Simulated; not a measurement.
**Ti, Ti16O defect cell: relaxing cell and atoms**

Aim: for Ti, Ti16O defect cell, 2 runs in a chain (relaxing cell and atoms).

Method: DFT PBEsol, scalar-relativistic, plane waves, PAW.

**Measured values to compare with.**

From “Impact of oxygen ordering on titanium lattice parameters”, 2024, arxiv:2402.07147, for a bulk crystal of Ti at 298 K: lattice constant a 2.9536 ± 0.0001 Å; lattice constant c 4.685 ± 0.0001 Å.

How close the calculation comes is told below.

## 1. The structure to begin with

Symmetry: P6_3/mmc, No. 194, hexagonal system. Conventional cell: a = 2.950 Å, b = 2.950 Å, c = 4.680 Å, α = 90.00°, β = 90.00°, γ = 120.00°. Around Ti (site symmetry -6m2) lie 12 Ti at 2.89 to 2.95 Å.

As a file:

```
Ti
1.0
     5.90000    0.00000    0.00000
    -2.95000    5.10955    0.00000
     0.00000    0.00000    9.36000
Ti
16
Cartesian
  0.0000 1.7032 1.1700
  1.4750 0.8516 3.5100
  0.0000 1.7032 5.8500
  1.4750 0.8516 8.1900
  -1.4750 4.2580 1.1700
  0.0000 3.4064 3.5100
  -1.4750 4.2580 5.8500
  0.0000 3.4064 8.1900
  2.9500 1.7032 1.1700
  4.4250 0.8516 3.5100
  2.9500 1.7032 5.8500
  4.4250 0.8516 8.1900
  1.4750 4.2580 1.1700
  2.9500 3.4064 3.5100
  1.4750 4.2580 5.8500
  2.9500 3.4064 8.1900
```

## 2. Relaxing cell and atoms: Ti, no spin

Input file input.yaml:

```yaml
crystal:
  lattice:
    - [5.9, 0.0, 0.0]
    - [-2.95, 5.1095498824, 0.0]
    - [0.0, 0.0, 9.36]
  atoms:
    - { symbol: Ti, position: [0.1666666667, 0.3333333333, 0.125] }
    - { symbol: Ti, position: [0.3333333333, 0.1666666667, 0.375] }
    - { symbol: Ti, position: [0.1666666667, 0.3333333333, 0.625] }
    - { symbol: Ti, position: [0.3333333333, 0.1666666667, 0.875] }
    - { symbol: Ti, position: [0.1666666667, 0.8333333333, 0.125] }
    - { symbol: Ti, position: [0.3333333333, 0.6666666667, 0.375] }
    - { symbol: Ti, position: [0.1666666667, 0.8333333333, 0.625] }
    - { symbol: Ti, position: [0.3333333333, 0.6666666667, 0.875] }
    - { symbol: Ti, position: [0.6666666667, 0.3333333333, 0.125] }
    - { symbol: Ti, position: [0.8333333333, 0.1666666667, 0.375] }
    - { symbol: Ti, position: [0.6666666667, 0.3333333333, 0.625] }
    - { symbol: Ti, position: [0.8333333333, 0.1666666667, 0.875] }
    - { symbol: Ti, position: [0.6666666667, 0.8333333333, 0.125] }
    - { symbol: Ti, position: [0.8333333333, 0.6666666667, 0.375] }
    - { symbol: Ti, position: [0.6666666667, 0.8333333333, 0.625] }
    - { symbol: Ti, position: [0.8333333333, 0.6666666667, 0.875] }
scf:
  occupations: { method: gaussian, width: 0.1 }
output:
  forces: true
  stress: true
  eigenvalues: true
hamiltonian:
  xc: pbesol
kpoints:
  mp_grid: { grid: [8, 8, 5] }
relax:
  f_tol: 0.01
  max_steps: 60
  cell: { stress_tol: 0.03 }
```

On the command line:

```console
$ dft run input.yaml --threads 4 --pin off --max-ram 8192MiB --backend cpu --events-out ev --progress --plain --runs-dir out
```

Output:

```text
Warning: RAYON_NUM_THREADS=4 ignored (pool sized by the plan → 4); use --threads N
Engine: dft, x86_64-unknown-linux-gnu
Pseudopotentials: kind: paw
Pseudopotential: Ti, paw, valence charge 12, recommended cutoff 420 eV (normal), Ti.paw
Functional definition: PBEsol
  exchange = pbesol_x
  correlation = pbesol_c
Crystal: 16 atoms, lattice volume = 282.170 Å³
Basis set: ecut = 420 eV, 5479 PW (Γ), exchange–correlation on 80×80×128 points (8 copies of the dense FFT grid, shifted against one another)
Bands: 116, of which v1, the nominal top of the filled ones, is band 96 counted from 1 (95 counted from 0)
Symmetry: 192 space group operations
Space group: P63/mmc (ITA 194), of the structure as read, at distance tolerance 6.6e-5 Å
k-points: 30 of 320
Non-local potential: Ti, projectors of the file, l = 0: 3, l = 1: 2, l = 2: 3, l = 3: 1
PAW form: soft (Blöchl's): semilocal exchange-correlation on the pseudo side does not see the compensation charge
PAW frozen core: Ti, regenerated for the run's functional, and the local potential with it (the file was generated under x = pbe(κ = 0.804, μ = 0.2195149727645171), c = pbe(β = 0.06672455060314922))
PAW one-centre angular grid: Ti, 590 points (default); XC on 64 Gauss nodes
Initial density: superposition of atomic densities (neutral atoms: chi_scale 0, normalization atom), corrected by the library's trained network
Initial wavefunctions: pseudopotential atomic-orbital guess
Functional: x = pbesol(κ = 0.804, μ = 0.12345679012345678), c = pbesol(β = 0.046)
SCF iter   1: F=—  HF=-39582.157636 eV  |F-HF|=—  |Δ(HF+E_count)|=         —  Δρ=8.06e-3  dr2=1.37e-1  ethr=1.77e-3  ⟨swp⟩=6.4  Hψ=13911  notcnv=0
preconditioner: auto → Kerker (q_TF=auto, 2.559 Å⁻¹)  [metal: Δε(μ)=0.009 eV  Ē_g=2.366 eV  σ=0.100 eV  W_gap=0.05  n_scr=96 (ndim 8)  ℏωp=17.7 eV  f_vac=0.000  D(μ)=16.40/eV (n_scr^D=146)]
SCF iter   2: F=—  HF=-39582.115151 eV  |F-HF|=—  |Δ(HF+E_count)|=   4.25e-2  Δρ=3.39e-3  dr2=2.46e-2  ethr=7.12e-5  ⟨swp⟩=2.1  Hψ=5308  notcnv=0  defer=144
SCF iter   3: F=—  HF=-39582.108762 eV  |F-HF|=—  |Δ(HF+E_count)|=   6.39e-3  Δρ=5.41e-4  dr2=3.99e-4  ethr=1.28e-5  ⟨swp⟩=2.9  Hψ=6895  notcnv=0  defer=144
SCF iter   4: F=—  HF=-39582.108863 eV  |F-HF|=—  |Δ(HF+E_count)|=   1.01e-4  Δρ=1.08e-4  dr2=2.83e-5  ethr=2.08e-7  ⟨swp⟩=2.1  Hψ=4381  notcnv=0  defer=144
SCF iter   5: F=—  HF=-39582.108780 eV  |F-HF|=—  |Δ(HF+E_count)|=   8.35e-5  Δρ=2.69e-5  dr2=1.52e-6  ethr=1.48e-8  ⟨swp⟩=2.1  Hψ=4244  notcnv=0  defer=144
SCF iter   6: F=-39582.108779 eV  HF=-39582.108779 eV  |F-HF|=4.62e-8  |Δ(HF+E_count)|=   3.74e-7  Δρ=5.26e-6  dr2=6.98e-8  ethr=5.21e-11  ⟨swp⟩=10.9  Hψ=13962  notcnv=0
SCF 1 converged in 6 iterations: F = -39582.108779 eV  dr2 = 6.98e-8
relax step   1: F+E_penalty+E_count = -39582.10877936 eV  Δ(F+E_penalty+E_count) = +0.000e0 eV  max|allowed force component| = 2.971e-17 eV/Å  Δτ_max = 0.0000 Å  P = -5.769 GPa  Ω = 282.170 Å³  (6 SCF iters, dr2 threshold 1.00e-7 eV, accepted)
[... 15 lines left out ...]
relax step   2: F+E_penalty+E_count = -39581.49202720 eV  Δ(F+E_penalty+E_count) = +6.168e-1 eV  max|allowed force component| = 1.165e-16 eV/Å  Δτ_max = 0.0000 Å  P = +12.921 GPa  Ω = 243.872 Å³  energy of the carried Pulay correction = +2.341e-3 eV  (6 SCF iters, dr2 threshold 1.60e-6 eV, rejected (line search))
[... 14 lines left out ...]
relax step   3: F+E_penalty+E_count = -39582.38080921 eV  Δ(F+E_penalty+E_count) = -2.720e-1 eV  max|allowed force component| = 5.331e-17 eV/Å  Δτ_max = 0.0000 Å  P = -0.710 GPa  Ω = 269.152 Å³  energy of the carried Pulay correction = +7.602e-4 eV  (8 SCF iters, accepted)
[... 14 lines left out ...]
relax step   4: F+E_penalty+E_count = -39582.38481977 eV  Δ(F+E_penalty+E_count) = -4.011e-3 eV  max|allowed force component| = 1.122e-16 eV/Å  Δτ_max = 0.0000 Å  P = +0.055 GPa  Ω = 267.419 Å³  energy of the carried Pulay correction = +8.646e-4 eV  (6 SCF iters, dr2 threshold 1.60e-6 eV, accepted)
[... 14 lines left out ...]
relax step   5: F+E_penalty+E_count = -39582.38487009 eV  Δ(F+E_penalty+E_count) = -5.032e-5 eV  max|allowed force component| = 3.404e-17 eV/Å  Δτ_max = 0.0000 Å  P = +0.006 GPa  Ω = 267.531 Å³  energy of the carried Pulay correction = +8.580e-4 eV  (6 SCF iters, dr2 threshold 1.84e-8 eV, accepted)
[... 17 lines left out ...]
relax step   6: F+E_penalty+E_count = -39582.38399970 eV  Δ(F+E_penalty+E_count) = +8.704e-4 eV  max|allowed force component| = 2.418e-17 eV/Å  Δτ_max = 0.0000 Å  P = +0.009 GPa  Ω = 267.531 Å³  stress off target by 2.18e-2 GPa  SCF on the basis re-selected at this cell (its energy is not comparable with the rows above)  (9 SCF iters)
basis re-selected at this cell: Δ(F+E_penalty+E_count) = +8.704e-4 eV, ΔP = +0.003 GPa vs the last step (what re-selecting the basis moved, of the pressure what is left beyond the Pulay correction that the steps carried, after the strain that the cell walked since its last selection, with what the two solves' SCF thresholds leave and, on support functions, any second-order correction that the steps lacked; it is no measure of the basis error at this ecutwfc). This SCF's stress stands 2.18e-2 GPa from its target on what of the cell is left free (relax.cell.stress_tol is 3.00e-2 GPa) and its largest allowed force component is 2.42e-17 eV/Å (relax.f_tol is 1.00e-2 eV/Å): within both
SCF converged after 9 iterations
Free energy (F): -39582.384000 eV
Harris-Foulkes:  -39582.384000 eV  (|F-HF|=0.00e0)
Internal energy: -39582.304150 eV  (E = F + TS)
E sigma→0 (E₀):  -39582.344075 eV
Entropy (-TS):   -0.079850 eV (-4.991 meV/atom)
Fermi energy:    13.870649 eV
--- Per-component energies (eV) ---
  E_band       = -2400.261400
  E_kinetic    = 4369.049689
  E_local      = -12677.121654  (includes V_loc(G=0)·N_el)
  E_nonlocal   = 150.234210
  E_hartree    = 5218.399735
  E_xc         = -1551.088993
  E_vxc        = -1949.245253  (∫ρ·V_xc dr)
  E_paw        = -16360.949032  (= ΣΔE_a)
  E_vpaw       = -2729.979551  (= ΣTr[D̂ρ^β])
  E_aug_tail   = 0.001688  (compensation charges beyond the density's cutoff)
  E_ewald      = -18733.059944
  E_core_change = 2.230149  (= ΣΔE_core)
  E_smearing   = -0.079850  (= −TS)
  E_closure    = 0.000000  (closes the sum)
  Σ components = -39582.384000   (vs F -39582.384000, Δ=0.00e0)
--- Forces (eV/Å), atoms counted from 1 ---
  atom   1  Ti    -0.00000000     0.00000000     0.00000000
  atom   2  Ti    -0.00000000     0.00000000    -0.00000000
  atom   3  Ti    -0.00000000    -0.00000000     0.00000000
  atom   4  Ti     0.00000000    -0.00000000    -0.00000000
  atom   5  Ti     0.00000000     0.00000000     0.00000000
  atom   6  Ti    -0.00000000    -0.00000000    -0.00000000
  atom   7  Ti     0.00000000     0.00000000     0.00000000
  atom   8  Ti     0.00000000    -0.00000000    -0.00000000
  atom   9  Ti    -0.00000000     0.00000000     0.00000000
  atom  10  Ti     0.00000000    -0.00000000    -0.00000000
  atom  11  Ti    -0.00000000    -0.00000000     0.00000000
  atom  12  Ti    -0.00000000    -0.00000000    -0.00000000
  atom  13  Ti     0.00000000     0.00000000     0.00000000
  atom  14  Ti    -0.00000000    -0.00000000    -0.00000000
  atom  15  Ti     0.00000000    -0.00000000     0.00000000
  atom  16  Ti     0.00000000    -0.00000000    -0.00000000
  max |Σ_I F_I| component: 3.59e-17 eV/Å
--- Stress (GPa, compression-positive) ---
        0.021789       0.000000      -0.000000
        0.000000       0.021789       0.000000
       -0.000000       0.000000      -0.015180
  P = ⅓ Tr σ = 0.0095 GPa (0.095 kbar)
--- Band table (eV; the first three rows and the last of 30) ---
  k-point 0: bands = ["-42.6571", "-42.5751", "-42.5751", "-42.5159", "-42.5159", "-42.5159", "-42.4918", "-42.4890", "-42.4890", "-42.4890", "-42.4890", "-42.4890", "-42.4890", "-42.4623", "-42.4623", "-42.4623", "-19.4186", "-19.3017", "-19.3017", "-19.3017", "-19.3017", "-19.3017", "-19.3017", "-19.2282", "-19.2282", "-19.2282", "-19.0840", "-19.0840", "-19.0840", "-19.0643", "-19.0643", "-19.0643", "-19.0182", "-19.0182", "-18.8468", "-18.8468", "-18.8468", "-18.8015", "-18.8015", "-18.8015", "-18.7832", "-18.7832", "-18.7832", "-18.7832", "-18.7832", "-18.7832", "-18.7480", "-18.7480", "-18.7480", "-18.7480", "-18.7480", "-18.7480", "-18.6827", "-18.6827", "-18.6476", "-18.6476", "-18.6476", "-18.6248", "-18.6248", "-18.6248", "-18.6248", "-18.5990", "-18.5666", "-18.5666", "7.5881", "9.4966", "9.4966", "11.0778", "11.2077", "11.2077", "11.2077", "11.2077", "11.2077", "11.2077", "11.4670", "11.4670", "11.4670", "11.5809", "11.5809", "11.5809", "11.9068", "11.9068", "11.9068", "13.0030", "13.0030", "13.0030", "13.0030", "13.0030", "13.0030", "13.2730", "13.2730", "13.2730", "13.9571", "13.9571", "14.3331", "14.3331", "14.3331", "14.5268", "14.5268", "14.5268", "14.5540", "14.5540", "14.5540", "14.5540", "14.6572", "14.6572", "14.7529", "14.7980", "15.1073", "15.1073", "15.1073", "15.1919", "15.1919", "15.2939", "15.2939", "15.2939"]
[... 3 lines left out ...]
--- Relaxed structure (5 steps of the walk, 4 accepted, 1 SCFs on fresh bases) ---
  F+E_penalty+E_count = -39582.38399970 eV   max|allowed force component| = 2.418e-17 eV/Å   (the final SCF, on the basis selected at the relaxed cell)
  cell:  # Å, volume = 267.5307 Å³
    - [5.802290773072262, 6.973030220585143e-33, 7.922257419350097e-34]
    - [-2.901145386536131, 5.024931209624629, -3.426349728231333e-18]
    - [8.159304232156987e-34, -6.276606392852511e-18, 9.175802025731446]
  atoms:
    - { symbol: Ti, position: [0.16666666666666663, 0.3333333333333333, 0.125] }
    - { symbol: Ti, position: [0.33333333333333337, 0.16666666666666666, 0.375] }
    - { symbol: Ti, position: [0.16666666666666663, 0.3333333333333333, 0.6250000000000001] }
    - { symbol: Ti, position: [0.33333333333333337, 0.16666666666666666, 0.8750000000000001] }
    - { symbol: Ti, position: [0.16666666666666669, 0.8333333333333334, 0.125] }
    - { symbol: Ti, position: [0.33333333333333337, 0.6666666666666666, 0.375] }
    - { symbol: Ti, position: [0.16666666666666669, 0.8333333333333334, 0.6250000000000001] }
    - { symbol: Ti, position: [0.33333333333333337, 0.6666666666666666, 0.8750000000000001] }
    - { symbol: Ti, position: [0.6666666666666666, 0.3333333333333333, 0.125] }
    - { symbol: Ti, position: [0.8333333333333335, 0.16666666666666666, 0.375] }
    - { symbol: Ti, position: [0.6666666666666666, 0.3333333333333333, 0.6250000000000001] }
    - { symbol: Ti, position: [0.8333333333333335, 0.16666666666666666, 0.8750000000000001] }
    - { symbol: Ti, position: [0.6666666666666667, 0.8333333333333334, 0.125] }
    - { symbol: Ti, position: [0.8333333333333333, 0.6666666666666666, 0.375] }
    - { symbol: Ti, position: [0.6666666666666667, 0.8333333333333334, 0.6250000000000001] }
    - { symbol: Ti, position: [0.8333333333333333, 0.6666666666666666, 0.8750000000000001] }
```

Run time: 66 s. Hardware: 4 threads of Intel Xeon Platinum 8375C at 2.90GHz (Ice Lake), shared host; peak memory 1.5 GiB.

Step by step:

```csv
step,energy from step 1 (eV/cell),largest force component (eV/Å),pressure (GPa),volume (Å³)
1,0.0000,0.0000,-5.77,282.17
2,0.6168,0.0000,12.92,243.87
3,-0.2720,0.0000,-0.71,269.15
4,-0.2760,0.0000,0.05,267.42
5,-0.2761,0.0000,0.01,267.53
6,-0.2752,0.0000,0.01,267.53
```

Step 1 is the start. Step 6 repeats the geometry before it on a plane-wave basis chosen anew for that cell, so its energy need not be comparable with the rows above. Step 2 was tried and not accepted.

|  | before | after | change |
| --- | --- | --- | --- |
| a (Å) | 5.900 | 5.802 | -1.7 % |
| b (Å) | 5.900 | 5.802 | -1.7 % |
| c (Å) | 9.360 | 9.176 | -2.0 % |
| volume (Å³/atom) | 17.64 | 16.72 | -5.2 % |
| shortest distance (Å) | 2.894 | 2.840 | -1.9 % |
| space group (0.01 Å) | P6_3/mmc | P6_3/mmc | same |

Forces and stress were held to the start's 192 operations: a distortion of lower symmetry was not tested.

(Part 1 of 2 ends here.)
